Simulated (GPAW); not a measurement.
# InPt3 (Yixunite) (Pm-3m) in GPAW: further runs

Runs on InPt3 (Yixunite). Level: PBEsol. Tasks: relaxation of cell and atoms.

Everything below comes from runs of GPAW 26.7.0. Logs are shortened: lines on timing, memory, paths and dates and some standing lists are left out, and cuts for length are marked. The log counts tension as positive stress, the text compression.

## Step 1: Starting point

Symmetry: Pm-3m, No. 221, cubic system. Conventional cell: a = 3.988 Å, b = 3.988 Å, c = 3.988 Å, α = 90.00°, β = 90.00°, γ = 90.00°. Pt (site symmetry 4/mmm) has 8 Pt at 2.82 Å and 4 In at 2.82 Å as nearest neighbours. Around In (site symmetry m-3m) lie 12 Pt at 2.82 Å.

## Step 2: Relaxation of cell and atoms, PBEsol, target pressure 10 GPa, at which the enthalpy is minimised

Contents of run.py:

```python
from ase import Atoms
from ase.filters import FrechetCellFilter
from ase.io import write
from ase.optimize import BFGS
from ase.units import GPa
from gpaw import GPAW, PW, setup_paths

setup_paths.insert(0, '.')

atoms = Atoms(['Pt', 'Pt', 'Pt', 'In'],
              cell=[[3.988, 0.0, 0.0],
                    [0.0, 3.988, 0.0],
                    [0.0, 0.0, 3.988]],
              scaled_positions=[[0.5, 0.0, 0.5],
                                [0.0, 0.5, 0.5],
                                [0.5, 0.5, 0.0],
                                [0.0, 0.0, 0.0]],
              pbc=True)

calc = GPAW(mode=PW(600),
            xc='PBEsol',
            kpts={'size': (6, 6, 6), 'gamma': True},
            occupations={'name': 'fermi-dirac', 'width': 0.05},
            nbands=51,
            convergence={'density': 1e-05, 'forces': 0.0001},
            maxiter=150,
            txt='gpaw.txt')
atoms.calc = calc
opt = BFGS(FrechetCellFilter(atoms, scalar_pressure=10 * GPa), trajectory='relax.traj', logfile='-')
done = opt.run(fmax=0.02, steps=60)
calc.write('gs.gpw')
write('result.traj', atoms)
print('Converged:', done)
print('Cell:', atoms.cell.cellpar().round(4))
print('Volume:', round(atoms.get_volume(), 4))
print(atoms.get_scaled_positions().round(5))
```

Potentials or basis: PAW data sets generated in the run's folder for this functional, pw.

Started as:

```sh
> gpaw-setup -f PBEsol In Pt
> OMP_NUM_THREADS=1 python run.py
```

gpaw.txt:

```text
__  _  _
 | _ |_)|_||  |
 |__||  | ||/\| - 26.7.0

Input parameters:
  mode=PW(ecut=600.0),
  convergence={'density': 1e-05, 'forces': 0.0001},
  kpts=MonkhorstPack(size=(6, 6, 6), gamma=True),
  maxiter=150,
  nbands=51,
  occupations=Occupations(name='fermi-dirac', width=0.05),
  xc=XC(name='PBEsol')

Diagonalizing LCAO Hamiltonian
Converting LCAO to pw mode
   .---------.
  /|         |
 * |         |
 | |         |
 |Pt         |
 | .--Pt-----.
 |/    Pt   /
 In--------*

Atoms  # Å, Bohr magnetons
|   | symbol |        x |        y |        z |    initial magnetic moments |
|---|--------|----------|----------|----------|-----------------------------|
| 0 |     Pt | 1.994000 | 0.000000 | 1.994000 | ( 0.0000,  0.0000,  0.0000) |
| 1 |     Pt | 0.000000 | 1.994000 | 1.994000 | ( 0.0000,  0.0000,  0.0000) |
| 2 |     Pt | 1.994000 | 1.994000 | 0.000000 | ( 0.0000,  0.0000,  0.0000) |
| 3 |     In | 0.000000 | 0.000000 | 0.000000 | ( 0.0000,  0.0000,  0.0000) |

Unit cell  # Å
| periodic |        x |        y |        z |  lengths |    angles |
|----------|----------|----------|----------|----------|-----------|
|      yes | 3.988000 | 0.000000 | 0.000000 | 3.988000 | 90.000000 |
|      yes | 0.000000 | 3.988000 | 0.000000 | 3.988000 | 90.000000 |
|      yes | 0.000000 | 0.000000 | 3.988000 | 3.988000 | 90.000000 |

Number of symmetries: 48
Symmetry operations  # r_c * U_cc + t_c -> r_c
|    | kind |            matrix            |
|----|------|------------------------------|
|  0 |  E   |  1, 0, 0,  0, 1, 0,  0, 0, 1 |
|  1 |  σ   |  1, 0, 0,  0, 1, 0,  0, 0,-1 |
|  2 |  σ   |  1, 0, 0,  0, 0, 1,  0, 1, 0 |
|  3 |  C4  |  1, 0, 0,  0, 0, 1,  0,-1, 0 |
|  4 |  C4  |  1, 0, 0,  0, 0,-1,  0, 1, 0 |
|  5 |  σ   |  1, 0, 0,  0, 0,-1,  0,-1, 0 |
|  6 |  σ   |  1, 0, 0,  0,-1, 0,  0, 0, 1 |
|  7 |  C2  |  1, 0, 0,  0,-1, 0,  0, 0,-1 |
|  8 |  σ   |  0, 1, 0,  1, 0, 0,  0, 0, 1 |
|  9 |  C2  |  0, 1, 0,  1, 0, 0,  0, 0,-1 |
| 10 |  C3  |  0, 1, 0,  0, 0, 1,  1, 0, 0 |
| 11 |  S6  |  0, 1, 0,  0, 0, 1, -1, 0, 0 |
| 12 |  S6  |  0, 1, 0,  0, 0,-1,  1, 0, 0 |
| 13 |  C3  |  0, 1, 0,  0, 0,-1, -1, 0, 0 |
| 14 |  C4  |  0, 1, 0, -1, 0, 0,  0, 0, 1 |
| 15 |  S4  |  0, 1, 0, -1, 0, 0,  0, 0,-1 |
| 16 |  C3  |  0, 0, 1,  1, 0, 0,  0, 1, 0 |
| 17 |  S6  |  0, 0, 1,  1, 0, 0,  0,-1, 0 |
| 18 |  σ   |  0, 0, 1,  0, 1, 0,  1, 0, 0 |
| 19 |  C4  |  0, 0, 1,  0, 1, 0, -1, 0, 0 |
| 20 |  C2  |  0, 0, 1,  0,-1, 0,  1, 0, 0 |
| 21 |  S4  |  0, 0, 1,  0,-1, 0, -1, 0, 0 |
[... 482 lines left out ...]
|        ... |               |           |
|         18 |         6.346 |     2.000 |
|         19 |         6.549 |     2.000 |
|         20 |         6.549 |     2.000 |
|         21 |         9.539 |     2.000 |
|         22 |         9.539 |     2.000 |
|         23 |         9.539 |     2.000 |
[... 8 lines left out ...]
|         32 |        12.088 |     0.000 |
|         33 |        17.434 |     0.000 |
|        ... |               |           |
|         50 |        30.806 |     0.000 |

No gap
No difference between direct/indirect transitions

Stress tensor  # eV/Ang^3
|         x |         y |         z |
|-----------|-----------|-----------|
| -0.019117 |  0.000000 |  0.000000 |
|  0.000000 | -0.019117 |  0.000000 |
|  0.000000 |  0.000000 | -0.019117 |

Forces  # eV/Ang
|        x |        y |        z |
|----------|----------|----------|
|  0.00000 | -0.00000 | -0.00000 |  # Pt   0
| -0.00000 |  0.00000 |  0.00000 |  # Pt   1
| -0.00000 | -0.00000 | -0.00000 |  # Pt   2
| -0.00000 | -0.00000 | -0.00000 |  # In   3

Interpolating wave functions to new cell

         Pt
            Pt
              Pt
       In

Atoms  # Å, Bohr magnetons
|   | symbol |        x |        y |        z |    initial magnetic moments |
|---|--------|----------|----------|----------|-----------------------------|
| 0 |     Pt | 1.968845 | 0.000000 | 1.968845 | ( 0.0000,  0.0000,  0.0000) |
| 1 |     Pt | 0.000000 | 1.968845 | 1.968845 | ( 0.0000,  0.0000,  0.0000) |
| 2 |     Pt | 1.968845 | 1.968845 | 0.000000 | ( 0.0000,  0.0000,  0.0000) |
| 3 |     In | 0.000000 | 0.000000 | 0.000000 | ( 0.0000,  0.0000,  0.0000) |

Unit cell  # Å
| periodic |        x |        y |        z |  lengths |    angles |
|----------|----------|----------|----------|----------|-----------|
|      yes | 3.937689 | 0.000000 | 0.000000 | 3.937689 | 90.000000 |
|      yes | 0.000000 | 3.937689 | 0.000000 | 3.937689 | 90.000000 |
|      yes | 0.000000 | 0.000000 | 3.937689 | 3.937689 | 90.000000 |

Number of symmetries: 48
Symmetry operations  # r_c * U_cc + t_c -> r_c
|    | kind |            matrix            |
|----|------|------------------------------|
|  0 |  E   |  1, 0, 0,  0, 1, 0,  0, 0, 1 |
|  1 |  σ   |  1, 0, 0,  0, 1, 0,  0, 0,-1 |
|  2 |  σ   |  1, 0, 0,  0, 0, 1,  0, 1, 0 |
|  3 |  C4  |  1, 0, 0,  0, 0, 1,  0,-1, 0 |
|  4 |  C4  |  1, 0, 0,  0, 0,-1,  0, 1, 0 |
|  5 |  σ   |  1, 0, 0,  0, 0,-1,  0,-1, 0 |
|  6 |  σ   |  1, 0, 0,  0,-1, 0,  0, 0, 1 |
|  7 |  C2  |  1, 0, 0,  0,-1, 0,  0, 0,-1 |
|  8 |  σ   |  0, 1, 0,  1, 0, 0,  0, 0, 1 |
|  9 |  C2  |  0, 1, 0,  1, 0, 0,  0, 0,-1 |
| 10 |  C3  |  0, 1, 0,  0, 0, 1,  1, 0, 0 |
[... 238 lines left out ...]
Forces  # eV/Ang
|        x |        y |       z |
|----------|----------|---------|
| -0.00000 |  0.00000 | 0.00000 |  # Pt   0
|  0.00000 | -0.00000 | 0.00000 |  # Pt   1
| -0.00000 | -0.00000 | 0.00000 |  # Pt   2
|  0.00000 |  0.00000 | 0.00000 |  # In   3

Interpolating wave functions to new cell

         Pt
            Pt
              Pt
       In

Atoms  # Å, Bohr magnetons
|   | symbol |        x |        y |        z |    initial magnetic moments |
|---|--------|----------|----------|----------|-----------------------------|
| 0 |     Pt | 1.969899 | 0.000000 | 1.969899 | ( 0.0000,  0.0000,  0.0000) |
| 1 |     Pt | 0.000000 | 1.969899 | 1.969899 | ( 0.0000,  0.0000,  0.0000) |
| 2 |     Pt | 1.969899 | 1.969899 | 0.000000 | ( 0.0000,  0.0000,  0.0000) |
| 3 |     In | 0.000000 | 0.000000 | 0.000000 | ( 0.0000,  0.0000,  0.0000) |

Unit cell  # Å
| periodic |        x |         y |        z |  lengths |    angles |
|----------|----------|-----------|----------|----------|-----------|
|      yes | 3.939798 |  0.000000 | 0.000000 | 3.939798 | 90.000000 |
|      yes | 0.000000 |  3.939798 | 0.000000 | 3.939798 | 90.000000 |
|      yes | 0.000000 | -0.000000 | 3.939798 | 3.939798 | 90.000000 |

Number of symmetries: 48
Symmetry operations  # r_c * U_cc + t_c -> r_c
|    | kind |            matrix            |
|----|------|------------------------------|
|  0 |  E   |  1, 0, 0,  0, 1, 0,  0, 0, 1 |
|  1 |  σ   |  1, 0, 0,  0, 1, 0,  0, 0,-1 |
|  2 |  σ   |  1, 0, 0,  0, 0, 1,  0, 1, 0 |
|  3 |  C4  |  1, 0, 0,  0, 0, 1,  0,-1, 0 |
|  4 |  C4  |  1, 0, 0,  0, 0,-1,  0, 1, 0 |
|  5 |  σ   |  1, 0, 0,  0, 0,-1,  0,-1, 0 |
|  6 |  σ   |  1, 0, 0,  0,-1, 0,  0, 0, 1 |
|  7 |  C2  |  1, 0, 0,  0,-1, 0,  0, 0,-1 |
|  8 |  σ   |  0, 1, 0,  1, 0, 0,  0, 0, 1 |
|  9 |  C2  |  0, 1, 0,  1, 0, 0,  0, 0,-1 |
| 10 |  C3  |  0, 1, 0,  0, 0, 1,  1, 0, 0 |
| 11 |  S6  |  0, 1, 0,  0, 0, 1, -1, 0, 0 |
| 12 |  S6  |  0, 1, 0,  0, 0,-1,  1, 0, 0 |
| 13 |  C3  |  0, 1, 0,  0, 0,-1, -1, 0, 0 |
| 14 |  C4  |  0, 1, 0, -1, 0, 0,  0, 0, 1 |
| 15 |  S4  |  0, 1, 0, -1, 0, 0,  0, 0,-1 |
| 16 |  C3  |  0, 0, 1,  1, 0, 0,  0, 1, 0 |
| 17 |  S6  |  0, 0, 1,  1, 0, 0,  0,-1, 0 |
| 18 |  σ   |  0, 0, 1,  0, 1, 0,  1, 0, 0 |
| 19 |  C4  |  0, 0, 1,  0, 1, 0, -1, 0, 0 |
| 20 |  C2  |  0, 0, 1,  0,-1, 0,  1, 0, 0 |
| 21 |  S4  |  0, 0, 1,  0,-1, 0, -1, 0, 0 |
| 22 |  S6  |  0, 0, 1, -1, 0, 0,  0, 1, 0 |
| 23 |  C3  |  0, 0, 1, -1, 0, 0,  0,-1, 0 |
| 24 |  S6  |  0, 0,-1,  1, 0, 0,  0, 1, 0 |
| 25 |  C3  |  0, 0,-1,  1, 0, 0,  0,-1, 0 |
| 26 |  C4  |  0, 0,-1,  0, 1, 0,  1, 0, 0 |
| 27 |  σ   |  0, 0,-1,  0, 1, 0, -1, 0, 0 |
| 28 |  S4  |  0, 0,-1,  0,-1, 0,  1, 0, 0 |
| 29 |  C2  |  0, 0,-1,  0,-1, 0, -1, 0, 0 |
| 30 |  C3  |  0, 0,-1, -1, 0, 0,  0, 1, 0 |
| 31 |  S6  |  0, 0,-1, -1, 0, 0,  0,-1, 0 |
| 32 |  C4  |  0,-1, 0,  1, 0, 0,  0, 0, 1 |
| 33 |  S4  |  0,-1, 0,  1, 0, 0,  0, 0,-1 |
[... 189 lines left out ...]
|         23 |         9.965 |     2.000 |
[... 8 lines left out ...]
|         32 |        12.622 |     0.000 |
|         33 |        18.204 |     0.000 |
|        ... |               |           |
|         50 |        31.673 |     0.000 |

No gap
No difference between direct/indirect transitions

Stress tensor  # eV/Ang^3
|         x |         y |         z |
|-----------|-----------|-----------|
| -0.062317 |  0.000000 |  0.000000 |
|  0.000000 | -0.062317 |  0.000000 |
|  0.000000 |  0.000000 | -0.062317 |

Forces  # eV/Ang
|        x |        y |       z |
|----------|----------|---------|
| -0.00000 | -0.00000 | 0.00000 |  # Pt   0
|  0.00000 |  0.00000 | 0.00000 |  # Pt   1
| -0.00000 | -0.00000 | 0.00000 |  # Pt   2
| -0.00000 |  0.00000 | 0.00000 |  # In   3

# Writing to gs.gpw (mode='')
```

Run time: 2.3 min. Hardware: 1 thread of Arm Neoverse V2, shared host; peak memory 0.29 GiB.

What came out:

| Item | Value |
| --- | --- |
| Free energy | -26.5509 eV |
| Relaxed volume | 15.29 Å³/atom |
| Relaxed cell | a = 3.940 Å, b = 3.940 Å, c = 3.940 Å, α = 90.00°, β = 90.00°, γ = 90.00° |
| Space group after relaxing (to 0.05 Å) | Pm-3m (No. 221) |
| Energy change on relaxing (the enthalpy is what falls) | +18.5 meV/atom |
| Ionic steps | 4 |
| Pressure after relaxing | 10.0 GPa |
| Band gap on the k mesh | none (metal or under the smearing width) |

Step by step:
```
step  energy change (eV)  largest force (eV/Å)  pressure (GPa)  volume (Å³)
   1              0.0000                0.0000            0.75        63.43
   2              0.0074                0.0000            3.06        62.81
   3              0.0804                0.0000           10.43        61.06
   4              0.0741                0.0000            9.98        61.15
```

Final structure:
```
CELL_PARAMETERS angstrom
3.93980 0.00000 0.00000
0.00000 3.93980 0.00000
0.00000 0.00000 3.93980
ATOMIC_POSITIONS crystal
Pt 0.50000 0.00000 0.50000
Pt 0.00000 0.50000 0.50000
Pt 0.50000 0.50000 0.00000
In 0.00000 0.00000 0.00000
```

Caveat: the real-space grid changes only in steps as the cell moves. Spin-orbit coupling is left out, which matters for the levels of Pt.

## Step 3: Relaxation of cell and atoms, PBEsol, target pressure 20 GPa, at which the enthalpy is minimised

Changes to run.py since step 2:

```diff
@@ -28,3 +28,3 @@
 atoms.calc = calc
-opt = BFGS(FrechetCellFilter(atoms, scalar_pressure=10 * GPa), trajectory='relax.traj', logfile='-')
+opt = BFGS(FrechetCellFilter(atoms, scalar_pressure=20 * GPa), trajectory='relax.traj', logfile='-')
 done = opt.run(fmax=0.02, steps=60)
```

Potentials or basis: PAW data sets generated in the run's folder for this functional, pw.

Started as:

```sh
> gpaw-setup -f PBEsol In Pt
> OMP_NUM_THREADS=1 python run.py
```

gpaw.txt:

```text
__  _  _
 | _ |_)|_||  |
 |__||  | ||/\| - 26.7.0

Input parameters:
  mode=PW(ecut=600.0),
  convergence={'density': 1e-05, 'forces': 0.0001},
  kpts=MonkhorstPack(size=(6, 6, 6), gamma=True),
  maxiter=150,
  nbands=51,
  occupations=Occupations(name='fermi-dirac', width=0.05),
  xc=XC(name='PBEsol')

Diagonalizing LCAO Hamiltonian
Converting LCAO to pw mode
   .---------.
  /|         |
 * |         |
 | |         |
 |Pt         |
 | .--Pt-----.
 |/    Pt   /
 In--------*

Atoms  # Å, Bohr magnetons
|   | symbol |        x |        y |        z |    initial magnetic moments |
|---|--------|----------|----------|----------|-----------------------------|
| 0 |     Pt | 1.994000 | 0.000000 | 1.994000 | ( 0.0000,  0.0000,  0.0000) |
| 1 |     Pt | 0.000000 | 1.994000 | 1.994000 | ( 0.0000,  0.0000,  0.0000) |
| 2 |     Pt | 1.994000 | 1.994000 | 0.000000 | ( 0.0000,  0.0000,  0.0000) |
| 3 |     In | 0.000000 | 0.000000 | 0.000000 | ( 0.0000,  0.0000,  0.0000) |

Unit cell  # Å
| periodic |        x |        y |        z |  lengths |    angles |
|----------|----------|----------|----------|----------|-----------|
|      yes | 3.988000 | 0.000000 | 0.000000 | 3.988000 | 90.000000 |
|      yes | 0.000000 | 3.988000 | 0.000000 | 3.988000 | 90.000000 |
|      yes | 0.000000 | 0.000000 | 3.988000 | 3.988000 | 90.000000 |

Number of symmetries: 48
Symmetry operations  # r_c * U_cc + t_c -> r_c
|    | kind |            matrix            |
|----|------|------------------------------|
|  0 |  E   |  1, 0, 0,  0, 1, 0,  0, 0, 1 |
|  1 |  σ   |  1, 0, 0,  0, 1, 0,  0, 0,-1 |
|  2 |  σ   |  1, 0, 0,  0, 0, 1,  0, 1, 0 |
|  3 |  C4  |  1, 0, 0,  0, 0, 1,  0,-1, 0 |
|  4 |  C4  |  1, 0, 0,  0, 0,-1,  0, 1, 0 |
|  5 |  σ   |  1, 0, 0,  0, 0,-1,  0,-1, 0 |
|  6 |  σ   |  1, 0, 0,  0,-1, 0,  0, 0, 1 |
|  7 |  C2  |  1, 0, 0,  0,-1, 0,  0, 0,-1 |
|  8 |  σ   |  0, 1, 0,  1, 0, 0,  0, 0, 1 |
[... 279 lines left out ...]
|  3 |  C4  |  1, 0, 0,  0, 0, 1,  0,-1, 0 |
|  4 |  C4  |  1, 0, 0,  0, 0,-1,  0, 1, 0 |
|  5 |  σ   |  1, 0, 0,  0, 0,-1,  0,-1, 0 |
|  6 |  σ   |  1, 0, 0,  0,-1, 0,  0, 0, 1 |
|  7 |  C2  |  1, 0, 0,  0,-1, 0,  0, 0,-1 |
|  8 |  σ   |  0, 1, 0,  1, 0, 0,  0, 0, 1 |
[... 250 lines left out ...]
         Pt
            Pt
              Pt
       In

Atoms  # Å, Bohr magnetons
|   | symbol |         x |         y |        z |    initial magnetic moments |
|---|--------|-----------|-----------|----------|-----------------------------|
| 0 |     Pt |  1.944796 | -0.000000 | 1.944796 | ( 0.0000,  0.0000,  0.0000) |
| 1 |     Pt | -0.000000 |  1.944796 | 1.944796 | ( 0.0000,  0.0000,  0.0000) |
| 2 |     Pt |  1.944796 |  1.944796 | 0.000000 | ( 0.0000,  0.0000,  0.0000) |
| 3 |     In | -0.000000 |  0.000000 | 0.000000 | ( 0.0000,  0.0000,  0.0000) |

Unit cell  # Å
| periodic |         x |         y |        z |  lengths |    angles |
|----------|-----------|-----------|----------|----------|-----------|
|      yes |  3.889592 | -0.000000 | 0.000000 | 3.889592 | 90.000000 |
|      yes | -0.000000 |  3.889592 | 0.000000 | 3.889592 | 90.000000 |
|      yes | -0.000000 |  0.000000 | 3.889592 | 3.889592 | 90.000000 |

Number of symmetries: 48
Symmetry operations  # r_c * U_cc + t_c -> r_c
|    | kind |            matrix            |
|----|------|------------------------------|
|  0 |  E   |  1, 0, 0,  0, 1, 0,  0, 0, 1 |
|  1 |  σ   |  1, 0, 0,  0, 1, 0,  0, 0,-1 |
|  2 |  σ   |  1, 0, 0,  0, 0, 1,  0, 1, 0 |
|  3 |  C4  |  1, 0, 0,  0, 0, 1,  0,-1, 0 |
|  4 |  C4  |  1, 0, 0,  0, 0,-1,  0, 1, 0 |
|  5 |  σ   |  1, 0, 0,  0, 0,-1,  0,-1, 0 |
|  6 |  σ   |  1, 0, 0,  0,-1, 0,  0, 0, 1 |
|  7 |  C2  |  1, 0, 0,  0,-1, 0,  0, 0,-1 |
|  8 |  σ   |  0, 1, 0,  1, 0, 0,  0, 0, 1 |
[... 251 lines left out ...]
         Pt
            Pt
              Pt
       In

Atoms  # Å, Bohr magnetons
|   | symbol |         x |         y |        z |    initial magnetic moments |
|---|--------|-----------|-----------|----------|-----------------------------|
| 0 |     Pt |  1.948429 | -0.000000 | 1.948429 | ( 0.0000,  0.0000,  0.0000) |
| 1 |     Pt | -0.000000 |  1.948429 | 1.948429 | ( 0.0000,  0.0000,  0.0000) |
| 2 |     Pt |  1.948429 |  1.948429 | 0.000000 | ( 0.0000,  0.0000,  0.0000) |
| 3 |     In | -0.000000 |  0.000000 | 0.000000 | ( 0.0000,  0.0000,  0.0000) |

Unit cell  # Å
| periodic |         x |         y |         z |  lengths |    angles |
|----------|-----------|-----------|-----------|----------|-----------|
|      yes |  3.896859 | -0.000000 |  0.000000 | 3.896859 | 90.000000 |
|      yes | -0.000000 |  3.896859 | -0.000000 | 3.896859 | 90.000000 |
|      yes | -0.000000 |  0.000000 |  3.896859 | 3.896859 | 90.000000 |

Number of symmetries: 48
Symmetry operations  # r_c * U_cc + t_c -> r_c
|    | kind |            matrix            |
|----|------|------------------------------|
|  0 |  E   |  1, 0, 0,  0, 1, 0,  0, 0, 1 |
|  1 |  σ   |  1, 0, 0,  0, 1, 0,  0, 0,-1 |
|  2 |  σ   |  1, 0, 0,  0, 0, 1,  0, 1, 0 |
|  3 |  C4  |  1, 0, 0,  0, 0, 1,  0,-1, 0 |
|  4 |  C4  |  1, 0, 0,  0, 0,-1,  0, 1, 0 |
|  5 |  σ   |  1, 0, 0,  0, 0,-1,  0,-1, 0 |
|  6 |  σ   |  1, 0, 0,  0,-1, 0,  0, 0, 1 |
|  7 |  C2  |  1, 0, 0,  0,-1, 0,  0, 0,-1 |
|  8 |  σ   |  0, 1, 0,  1, 0, 0,  0, 0, 1 |
[... 232 lines left out ...]
Stress tensor  # eV/Ang^3
|         x |         y |         z |
|-----------|-----------|-----------|
| -0.124085 | -0.000000 | -0.000000 |
| -0.000000 | -0.124085 |  0.000000 |
| -0.000000 |  0.000000 | -0.124085 |

Forces  # eV/Ang
|        x |       y |        z |
|----------|---------|----------|
| -0.00000 | 0.00000 |  0.00000 |  # Pt   0
| -0.00000 | 0.00000 |  0.00000 |  # Pt   1
|  0.00000 | 0.00000 |  0.00000 |  # Pt   2
|  0.00000 | 0.00000 | -0.00000 |  # In   3

# Writing to gs.gpw (mode='')
```

It took 2.4 min on 1 thread of Arm Neoverse V2, shared host; peak memory 0.25 GiB.

What came out:

| Quantity | Value |
| --- | --- |
| Free energy | -26.3678 eV |
| Relaxed volume | 14.79 Å³/atom |
| Relaxed cell | a = 3.897 Å, b = 3.897 Å, c = 3.897 Å, α = 90.00°, β = 90.00°, γ = 90.00° |
| Space group after relaxing (to 0.05 Å) | Pm-3m (No. 221) |
| Energy change on relaxing (the enthalpy is what falls) | +64.2 meV/atom |
| Ionic steps | 4 |
| Pressure after relaxing | 19.9 GPa |
| Band gap on the k mesh | none (metal or under the smearing width) |

Step by step:
```
step  energy change (eV)  largest force (eV/Å)  pressure (GPa)  volume (Å³)
   1              0.0000                0.0000            0.75        63.43
   2              0.0256                0.0000            5.70        62.14
   3              0.3000                0.0000           21.73        58.85
   4              0.2570                0.0000           19.88        59.18
```

Final structure:
```
Pt In
1.0
     3.89686    0.00000    0.00000
     0.00000    3.89686    0.00000
     0.00000    0.00000    3.89686
Pt In
3 1
Direct
  0.50000 0.00000 0.50000
  0.00000 0.50000 0.50000
  0.50000 0.50000 0.00000
  0.00000 0.00000 0.00000
```

Caveat: the real-space grid changes only in steps as the cell moves.

[end of part 1 of 2]
